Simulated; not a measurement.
**CsCoCl3, settings compared**

input.yaml:

```yaml
crystal:
  lattice:
    - [7.256122, 0.0, 0.0]
    - [-3.628061, 6.283988, 0.0]
    - [0.0, 0.0, 6.07691]
  atoms:
    - { symbol: Cs, position: [0.3333, 0.6667, 0.75] }
    - { symbol: Cs, position: [0.6666, 0.3333, 0.25] }
    - { symbol: Co, position: [0.0, 0.0, 0.0] }
    - { symbol: Co, position: [0.0, 0.0, 0.5] }
    - { symbol: Cl, position: [0.1545, 0.8455, 0.25] }
    - { symbol: Cl, position: [0.309, 0.1545, 0.75] }
    - { symbol: Cl, position: [0.1545, 0.309, 0.25] }
    - { symbol: Cl, position: [0.8455, 0.1545, 0.75] }
    - { symbol: Cl, position: [0.691, 0.8455, 0.25] }
    - { symbol: Cl, position: [0.8455, 0.691, 0.75] }
  symmetry: { tolerance: 0.0003 }
kpoints:
  mp_grid: { grid: [3, 3, 3], shift: [0, 0, 0] }
magnetization:
  spin_polarized: false
scf:
  occupations: { method: gaussian, width: 0.0684 }
hamiltonian:
  pseudopotentials: { kind: paw }
  xc: pbe
basis:
  ecutwfc: 420
output:
  forces: true
  stress: true
  eigenvalues: true
  write_density: true
  write_potential: true
  elf: true
  volumetric_format: npy
```

Launch command:

```bash
dft run input.yaml --threads 1 --pin off --max-ram 2560MiB --backend cpu --events-out ev --progress --plain --runs-dir out
```

Origin of the cell: a database entry, scaled a little.

Output of this run (shortened):

```
Warning: the atoms were moved onto the symmetric positions of the space group found under crystal.symmetry.tolerance 3.0e-4 (fractional; no operation is sought that the atoms, as they stand i […]
Pseudopotentials: kind: paw
Pseudopotential: Cs, paw, valence charge 9, recommended cutoff 420 eV (normal), Cs.paw
Pseudopotential: Co, paw, valence charge 17, recommended cutoff 420 eV (normal), Co.paw
Pseudopotential: Cl, paw, valence charge 7, recommended cutoff 420 eV (normal), Cl.paw
Functional definition: PBE
  exchange = pbe_x(kappa = kappa, mu = beta*pi^2/3)
  correlation = pbe_c(beta = beta)
Crystal: 10 atoms, lattice volume = 277.091 Å³
Basis set: ecut = 420 eV, 5409 PW (Γ), exchange–correlation on 100×100×90 points (8 copies of the dense FFT grid, shifted against one another)
Bands: 57, of which v1, the nominal top of the filled ones, is band 47 counted from 1 (46 counted from 0)
Symmetry: 24 space group operations
[… 8 lines left out …]
Initial density: superposition of atomic densities (neutral atoms: chi_scale 0, normalization atom), corrected by the library's trained network
Functional: x = pbe(κ = 0.804, μ = 0.219515), c = pbe(β = 0.066725)
SCF iter   1: F=—  HF=-28081.039195 eV  Δρ=2.43e-3  dr2=5.72e-3  defer=7
SCF iter   2: F=—  HF=-28081.043051 eV  Δρ=3.00e-3  dr2=8.55e-3  defer=12
SCF iter   3: F=—  HF=-28081.040389 eV  Δρ=8.40e-4  dr2=5.46e-4  defer=12
SCF iter   4: F=—  HF=-28081.040237 eV  Δρ=1.82e-4  dr2=6.38e-5  defer=12
SCF iter   5: F=—  HF=-28081.040125 eV  Δρ=9.47e-5  dr2=2.76e-5  defer=12
SCF iter   6: F=—  HF=-28081.040124 eV  Δρ=9.37e-5  dr2=1.97e-5  defer=12
SCF iter   7: F=—  HF=-28081.040123 eV  Δρ=5.89e-5  dr2=9.42e-6  defer=12
SCF iter   8: F=—  HF=-28081.040123 eV  Δρ=4.21e-5  dr2=3.99e-6  defer=12
SCF iter   9: F=—  HF=-28081.040123 eV  Δρ=6.40e-6  dr2=1.57e-7  defer=12
SCF iter  10: F=-28081.040123 eV  HF=-28081.040123 eV  Δρ=1.21e-6  dr2=4.13e-9
SCF 1 converged in 10 iterations: F = -28081.040123 eV  dr2 = 4.13e-9
SCF converged after 10 iterations
Free energy (F): -28081.040123 eV
Harris-Foulkes:  -28081.040123 eV  (|F-HF|=2.16e-9)
Internal energy: -28080.984346 eV  (E = F + TS)
E sigma→0 (E₀):  -28081.012234 eV
Entropy (-TS):   -0.055777 eV (-5.578 meV/atom)
Fermi energy:    5.201580 eV
--- Per-component energies (eV) ---
  E_band       = -1098.619885
  E_kinetic    = 2139.316392
  E_local      = -13493.330268  (includes V_loc(G=0)·N_el)
  E_nonlocal   = 1161.225893
  E_hartree    = 5744.898599
  E_xc         = -1300.944231
  E_vxc        = -1384.015913  (∫ρ·V_xc dr)
  E_paw        = -17127.172851  (= ΣΔE_a)
  E_vpaw       = -1011.620288  (= ΣTr[D̂ρ^β])
  E_aug_tail   = 0.000735  (compensation charges beyond the density's cutoff)
  E_ewald      = -5204.978615
  E_smearing   = -0.055777  (= −TS)
  Σ components = -28081.040123   (vs F -28081.040123, Δ=0.00e0)
--- Forces (eV/Å), atoms counted from 1 ---
  atom   1  Cs     0.000000     0.000000     0.000000
  atom   2  Cs     0.000000    -0.000000     0.000000
  atom   3  Co     0.000000     0.000000     0.000000
[… 2 lines left out …]
  atom   6  Cl    -0.736886    -0.425442     0.000000
  atom   7  Cl     0.000000    -0.850883     0.000000
  atom   8  Cl     0.736886    -0.425442     0.000000
  atom   9  Cl     0.736886     0.425442     0.000000
  atom  10  Cl     0.000000     0.850883     0.000000
  max |Σ_I F_I| component: 3.33e-16 eV/Å
--- Stress (GPa, compression-positive) ---
       -2.478557      -0.000000       0.000000
       -0.000000      -2.478557       0.000000
        0.000000       0.000000      -3.817641
  P = ⅓ Tr σ = -2.9249 GPa (-29.249 kbar)
```

The same input was run again with these changes:

1. `scf.initial_density.chi_scale` default → 0.3; `hamiltonian.hubbard` default → { sites: [{ species: Co, l: d, u_eff: 5.0 }], double_counting: amf }
2. `scf.occupations.method` gaussian → fermi_dirac; `scf.occupations.width` 0.0684 → 0.15
3. `scf.eigensolver.kind` default → davidson; `basis.precision` default → f64
4. `total_charge` default → 0.5; `scf.max_iter` default → 80

```
 run        end  SCF iterations  P (GPa)  max force component (eV/Å)  moment (μB)  ΔE(σ→0) (meV/atom)
base  converged              10    -2.92                       0.851            –                   0
   1  converged              24    -1.82                       0.599            –                   –
   2  converged               9    -2.60                       0.798            –               -9.28
   3  converged              10    -2.92                       0.851            –                0.00
   4  converged              12        –                       1.151            –                   –
```

Energies are compared only where functional, datasets, charge and starting cell are the same.

Not properties of the system: run 4 (a charge that the system can't hold).

Caveats of the base run: no spin polarisation, so a magnetic state may lie lower; the k mesh is coarse if the cell is a metal.

Run 4: charged cell with a uniform background, whose pressure depends on convention.

The base run took 3.5 s on 1 thread of AMD EPYC 9R45 96-Core Processor (Zen 5) (shared host), peak memory 0.57 GiB, from the program's own first density.
